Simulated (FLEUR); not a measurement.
# NbB2 (P6/mmm) in FLEUR: further runs

One crystal, NbB2, is run at these levels: PBEsol; tasks: single point.

All numbers are computed with FLEUR MaX-R8.1 (later development tree); they aren't measurements. Logs are shortened: lines on timing, memory, paths and dates and some standing lists are left out, and cuts for length are marked.

## Step 1: The structure

The structure is hexagonal, space group P6/mmm (No. 191). Conventional cell: a = 3.086 Å, b = 3.086 Å, c = 3.306 Å, α = 90.00°, β = 90.00°, γ = 120.00°. Nb (site symmetry 6/mmm) is surrounded by 12 B at 2.43 Å. Around B (site symmetry -6m2) lie 3 B at 1.78 Å.

## Step 2: Single point, PBEsol

The input, inp.xml:

```xml
<?xml version="1.0" encoding="UTF-8" standalone="no"?>
<fleurInput fleurInputVersion="0.39">
   <comment>
      NbB2                                                                                                
   </comment>
   <calculationSetup>
      <cutoffs Kmax="4.77" Gmax="14.8" GmaxXC="14.8" numbands="0"/>
      <scfLoop itmax="60" minDistance="0.00001" maxIterBroyd="15" imix="Anderson" alpha="0.05" precondParam="0.0" spinf="2.0" sdNocoIR="T"/>
      <coreElectrons ctail="T" frcor="F" kcrel="0" coretail_lmax="0"/>
      <xcFunctional name="PBEs" relativisticCorrections="F"/>
      <magnetism jspins="1"/>
      <soc l_soc="F" theta="0.0" phi="0.0" spav="F"/>
      <expertModes spex="0" secvar="F"/>
      <geometryOptimization l_f="T" forcealpha="1.0" forcemix="BFGS" epsdisp="0.0005" epsforce="0.0002"/>
      <ldaU l_linMix="F" mixParam="0.05" spinf="1.0"/>
   </calculationSetup>
   <cell>
      <bzIntegration valenceElectrons="19.0" mode="hist" fermiSmearingEnergy="0.00183747">
         <kPointListSelection listName="default-1"/>
         <!-- k-points included here -->
         <xi:include xmlns:xi="http://www.w3.org/2001/XInclude" href="kpts.xml"> </xi:include>
      </bzIntegration>
      <!-- symmetry operations included here -->
      <xi:include xmlns:xi="http://www.w3.org/2001/XInclude" href="sym.xml"> </xi:include>
      <bulkLattice scale="1.0">
         <bravaisMatrix>
            <row-1>    5.8316948205155992     0.0000000000000000     0.0000000000000000</row-1>
            <row-2>   -2.9158474102577996     5.0503958617247457     0.0000000000000000</row-2>
            <row-3>    0.0000000000000000     0.0000000000000000     6.2474345679275993</row-3>
         </bravaisMatrix>
      </bulkLattice>
   </cell>
   <atomSpecies>
      <species name="Niobium (Nb)" element="Nb" atomicNumber="41">
         <mtSphere radius="2.61" gridPoints="879" logIncrement="0.015"/>
         <atomicCutoffs lmax="10" lnonsphr="10"/>
         <electronConfig flipSpins="F">
            <coreConfig>(1s1/2) (2s1/2) (2p1/2) (2p3/2) (3s1/2) (3p1/2) (3p3/2) (3d3/2) (3d5/2)</coreConfig>
            <valenceConfig>(4s1/2) (4p1/2) (4p3/2) (5s1/2) (4d3/2) (4d5/2)</valenceConfig>
            <stateOccupation state="(5s1/2)" spinUp="0.500000" spinDown="0.500000"/>
            <stateOccupation state="(4d3/2)" spinUp="0.800000" spinDown="0.800000"/>
            <stateOccupation state="(4d5/2)" spinUp="1.200000" spinDown="1.200000"/>
         </electronConfig>
         <energyParameters s="5" p="5" d="4" f="4"/>
         <lo type="SCLO" l="0" n="4" eDeriv="0"/>
         <lo type="SCLO" l="1" n="4" eDeriv="0"/>
         <lo type="SCLO" l="1" n="4" eDeriv="1"/>
         <lo type="SCLO" l="2" n="4" eDeriv="2"/>
         <lo type="SCLO" l="3" n="4" eDeriv="2"/>
      </species>
      <species name="Boron (B)" element="B" atomicNumber="5">
         <mtSphere radius="1.51" gridPoints="517" logIncrement="0.02"/>
         <atomicCutoffs lmax="8" lnonsphr="8"/>
         <electronConfig flipSpins="F">
            <coreConfig>(1s1/2)</coreConfig>
            <valenceConfig>(2s1/2) (2p1/2) (2p3/2)</valenceConfig>
            <stateOccupation state="(2p1/2)" spinUp="0.166667" spinDown="0.166667"/>
            <stateOccupation state="(2p3/2)" spinUp="0.333333" spinDown="0.333333"/>
         </electronConfig>
         <energyParameters s="2" p="2" d="3" f="4"/>
         <lo type="SCLO" l="0" n="2" eDeriv="2"/>
         <lo type="SCLO" l="1" n="2" eDeriv="2"/>
         <lo type="SCLO" l="2" n="3" eDeriv="2"/>
      </species>
   </atomSpecies>
   <atomGroups>
      <atomGroup species="Niobium (Nb)">
         <relPos label="                   1">.0000000000 .0000000000 .0000000000</relPos>
         <force calculate="T" relaxXYZ="TTT"/>
      </atomGroup>
      <atomGroup species="Boron (B)">
         <relPos label="                   2">-1.000/3.000 1.000/3.000 1.000/2.000</relPos>
         <relPos label="                   3">1.000/3.000 -1.000/3.000 1.000/2.000</relPos>
         <force calculate="T" relaxXYZ="TTT"/>
      </atomGroup>
   </atomGroups>
   <output dos="F" band="F" slice="F">
      <checks vchk="F" cdinf="F"/>
      <bandDOS minEnergy="-.5*Htr" maxEnergy="0.5*Htr" sigma="0.015" storeEVData="T"/>
      <vacuumDOS vacdos="F" integ="F" star="F" nstars="0" locx1="0.0" locy1="0.0" locx2="0.0" locy2="0.0" nstm="0" tworkf="0.0"/>
      <unfoldingBand unfoldBand="F" supercellX="1" supercellY="1" supercellZ="1"/>
      <plotting iplot="0" polar="F">
         <plot TwoD="T" vec1="  1.0  0.0  0.0" vec2="  0.0  1.0  0.0" vec3="  0.0  0.0  1.0" zero="  0.0  0.0  0.0" file="plot"/>
      </plotting>
      <chargeDensitySlicing numkpt="0" minEigenval="0.0" maxEigenval="0.0" nnne="0" pallst="F"/>
      <specialOutput eonly="F"/>
      <moessbauerParams electricFieldGradient="T" isomerShift="T" coreHyperfine="T" valenceHyperfine="T"/>
      <magneticCircularDichroism mcd="F" energyLo="-10.0" energyUp="0.0"/>
   </output>
  <!-- We include the file relax.xml here to enable relaxations (see documentation) -->
  <xi:include xmlns:xi="http://www.w3.org/2001/XInclude" href="relax.xml"> <xi:fallback/> </xi:include>
</fleurInput>
```

The input, crystal.txt:

```
NbB2
&input cartesian=F /
3.0860000000  0.0000000000  0.0000000000
-1.5430000000  2.6725543961  0.0000000000
0.0000000000  0.0000000000  3.3060000000
1.8897261246
1.0 1.0 1.0

3
41 0.0000000000  0.0000000000  0.0000000000
5 0.6666666667  0.3333333333  0.5000000000
5 0.3333333333  0.6666666667  0.5000000000

&kpt div1=10 div2=10 div3=8 gamma=T /
```

Potentials or basis: all-electron, FLAPW.

Command:

```sh
$ inpgen -f crystal.txt -profile fastHighL
$ # inp.xml edited to the form shown
$ mpirun -n 4 fleur_MPI -pe_per_kpt 1
```

The program printed:

```text
Welcome to FLEUR        (www.flapw.de)
      MaX-Release 8.1          (www.max-centre.eu)

 ========== k-point set info ==========
 Selected k-point list: default-1
 k-point list type: mesh
 10 x 10 x 8
 Number of k points: 70

 ------------Calculation Setup---------------------------
 Number of MPI-tasks      :            4
 Number of PE/node        :            4
 Number of OMP-threads    :            1
 Using exactly            1  PE per kpt
 Using exactly            1  PE per kpt
 k-points in parallel     :            4
 pe's per k-point         :            1
 No of k-point loops      :           17
 Info/Warning             : your k-point parallelism is not fully load-balanced
 Using exactly            1  PE per kpt
 Using exactly            1  PE per kpt
 Eigenvalue solver        :       lapack
 Number of basis functions:          457
 Approximate size of matrices (H+S) per k-point:         0.003 GB
 --------------------------------------------------------
 Iteration:     1   Distance:      24.52219695 me/bohr^3
 Iteration:     2   Distance:      21.08834951 me/bohr^3
 Iteration:     3   Distance:       7.65696395 me/bohr^3
 Iteration:     4   Distance:       6.72308196 me/bohr^3
 Iteration:     5   Distance:       1.54308553 me/bohr^3
 Iteration:     6   Distance:       1.55470702 me/bohr^3
 Iteration:     7   Distance:       0.15286071 me/bohr^3
 Iteration:     8   Distance:       0.15756916 me/bohr^3
 Iteration:     9   Distance:       0.01276780 me/bohr^3
 Iteration:    10   Distance:       0.00238810 me/bohr^3
 Iteration:    11   Distance:       0.00270726 me/bohr^3
 Iteration:    12   Distance:       0.00039958 me/bohr^3
 Iteration:    13   Distance:       0.00004498 me/bohr^3
 Iteration:    14   Distance:       0.00003094 me/bohr^3
 Iteration:    15   Distance:       0.00000119 me/bohr^3

 ********************************************************************
 Run finished successfully
 Stop message:
   Structural relaxation: Done
 ********************************************************************
```

It took 19 s on 4 MPI ranks of AMD EPYC 9R45 (Zen 5), shared host.

What came out:

- Free energy: -105251.8381 eV
- Band gap on the k mesh: none (metal or under the smearing width)
- Valence electrons inside the program's atomic spheres: Nb 11.66; B 1.39 (radii Nb 2.61, B 1.51 bohr)

Levels at points of the mesh, in eV from the Fermi level:
```csv
k point,band 5,band 6,band 7,band 8,band 9,band 10,band 11,band 12,band 13,band 14
"(0.00, 0.00, 0.00)",-14.31,-4.34,-4.31,-4.31,-3.13,1.31,1.31,3.21,3.21,4.36
"(0.00, 0.00, 0.50)",-11.93,-8.63,-1.93,-1.93,-1.75,-1.75,-1.16,-1.16,0.66,4.34
"(0.00, 0.50, 0.00)",-10.56,-9.76,-5.25,-4.50,-4.22,0.36,1.78,2.67,3.28,6.05
"(0.00, 0.50, 0.50)",-11.37,-8.16,-6.27,-5.85,-3.36,2.20,3.05,3.64,5.16,5.22
```

Core levels (eV from the Fermi level):
```csv
atom,levels
1 Nb,"1s1/2 -18784.9, 2s1/2 -2624.9, 2p1/2 -2409.1, 2p3/2 -2313.4, 3s1/2 -435.4, 3p1/2 -354.2, 3p3/2 -338.6, 3d3/2 -195.1, 3d5/2 -192.2"
2 B,1s1/2 -172.9
3 B,1s1/2 -172.9
```

## Step 3: Single point, PBEsol (atoms moved at random, drawn with an rms of 0.05 Å)

inp.xml: that of step 2 with these lines changed.

```diff
@@ -51,3 +51,3 @@
       <species name="Boron (B)" element="B" atomicNumber="5">
-         <mtSphere radius="1.51" gridPoints="517" logIncrement="0.02"/>
+         <mtSphere radius="1.51" gridPoints="499" logIncrement="0.02"/>
          <atomicCutoffs lmax="8" lnonsphr="8"/>
@@ -67,3 +67,3 @@
       <atomGroup species="Niobium (Nb)">
-         <relPos label="                   1">.0000000000 .0000000000 .0000000000</relPos>
+         <relPos label="                   1">-.0018930000 -.0058310000 .0104350000</relPos>
          <force calculate="T" relaxXYZ="TTT"/>
@@ -71,4 +71,7 @@
       <atomGroup species="Boron (B)">
-         <relPos label="                   2">-1.000/3.000 1.000/3.000 1.000/2.000</relPos>
-         <relPos label="                   3">1.000/3.000 -1.000/3.000 1.000/2.000</relPos>
+         <relPos label="                   2">-.3396420000 .3300920000 .4948110000</relPos>
+         <force calculate="T" relaxXYZ="TTT"/>
+      </atomGroup>
+      <atomGroup species="Boron (B)">
+         <relPos label="                   3">.3403960000 -.3444740000 -.4819450000</relPos>
          <force calculate="T" relaxXYZ="TTT"/>
```

The input, crystal.txt:

```
NbB2
&input cartesian=F /
3.0860000000  0.0000000000  0.0000000000
-1.5430000000  2.6725543961  0.0000000000
0.0000000000  0.0000000000  3.3060000000
1.8897261246
1.0 1.0 1.0

3
41 -0.0018930000  -0.0058310000  0.0104350000
5 0.6603580000  0.3300920000  0.4948110000
5 0.3403960000  0.6555260000  0.5180550000

&kpt div1=10 div2=10 div3=8 gamma=T /
```

Potentials or basis: all-electron, FLAPW.

Command:

```sh
$ inpgen -f crystal.txt -profile fastHighL
$ # inp.xml edited to the form shown
$ mpirun -n 4 fleur_MPI -pe_per_kpt 1
```

Run time: 5.1 min. Hardware: 4 MPI ranks of AMD EPYC 9R45 (Zen 5), shared host.

It converged, with:

- Free energy: -105251.7963 eV
- Largest force: 0.932 eV/Å
- Band gap on the k mesh: none (metal or under the smearing width)
- Valence electrons inside the program's atomic spheres: Nb 11.67; B 1.39 (radii Nb 2.61, B 1.51 bohr)

Forces on the atoms (eV/Å):
```
Nb   0.104 -0.039 -0.203
B    0.683 -0.300  0.559
B   -0.787  0.340 -0.356
```

Levels at points of the mesh, in eV from the Fermi level:
| k point | band 7 | band 8 | band 9 | band 10 | band 11 | band 12 |
| --- | --- | --- | --- | --- | --- | --- |
| (0.00, 0.00, 0.00) | -4.37 | -4.14 | -3.14 | 1.23 | 1.33 | 3.01 |
| (0.00, 0.00, 0.50) | -2.32 | -2.00 | -1.59 | -1.58 | -1.18 | -1.13 |
| (0.00, 0.50, 0.00) | -5.36 | -4.53 | -4.26 | 0.34 | 1.85 | 2.66 |
| (0.00, 0.50, 0.50) | -6.30 | -5.83 | -3.44 | 2.19 | 3.03 | 3.54 |
| (0.50, 0.00, 0.00) | -5.40 | -4.53 | -4.31 | 0.35 | 1.93 | 2.67 |
| (0.50, 0.00, 0.50) | -6.31 | -5.80 | -3.48 | 2.20 | 3.03 | 3.53 |
| (0.50, 0.50, 0.00) | -5.15 | -4.46 | -4.10 | 0.29 | 1.40 | 2.63 |
| (0.50, 0.50, 0.50) | -6.25 | -6.01 | -3.24 | 2.14 | 3.03 | 3.71 |

Core levels (eV from the Fermi level):
```tsv
atom	levels
1 Nb	1s1/2 -18784.9, 2s1/2 -2624.9, 2p1/2 -2409.1, 2p3/2 -2313.4, 3s1/2 -435.4, 3p1/2 -354.2, 3p3/2 -338.7, 3d3/2 -195.1, 3d5/2 -192.2
2 B	1s1/2 -173.0
3 B	1s1/2 -173.0
```
